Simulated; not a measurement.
# HfB2: equation of state with r2SCAN

HfB2:

```xyz
3
Lattice="3.1400 0.0000 0.0000 -1.5700 2.7193 0.0000 0.0000 0.0000 3.4800" Properties=species:S:1:pos:R:3 pbc="T T T"
Hf    0.0000    0.0000    0.0000
B     1.5700    0.9064    1.7400
B     0.0000    1.8129    1.7400
```

```
Program             : unnamed code
Task                : equation of state
Functional          : r2SCAN
Potentials or basis : all-electron LAPW, scalar-relativistic
Basis error allowed : 0.002 eV/atom
k mesh              : 10 × 10 × 8
Occupations         : fermi-dirac, width 0.05 eV
Spin                : no spin polarisation
```

```yaml
Equilibrium_volume: 9.88 Å³/atom
Bulk_modulus_at_fixed_shape_and_positions: 258 GPa
Pressure_derivative_of_the_bulk_modulus: 3.8
```

Energy against volume, from the lowest point:
```
volume (Å³/atom)  energy (meV/atom)
           9.311              29.07
           9.509              11.96
           9.707               2.49
           9.905               0.00
          10.103               3.83
          10.301              13.38
          10.499              28.15
```

All runs of the series together: 55 s on 2 threads of Arm Neoverse V2, on a shared host.

Caveat: the cell was scaled at fixed shape and fractional positions, which overstates the stiffness of a crystal with free parameters, most of all of layers and chains. Spin-orbit coupling is left out, which matters for the levels of Hf.
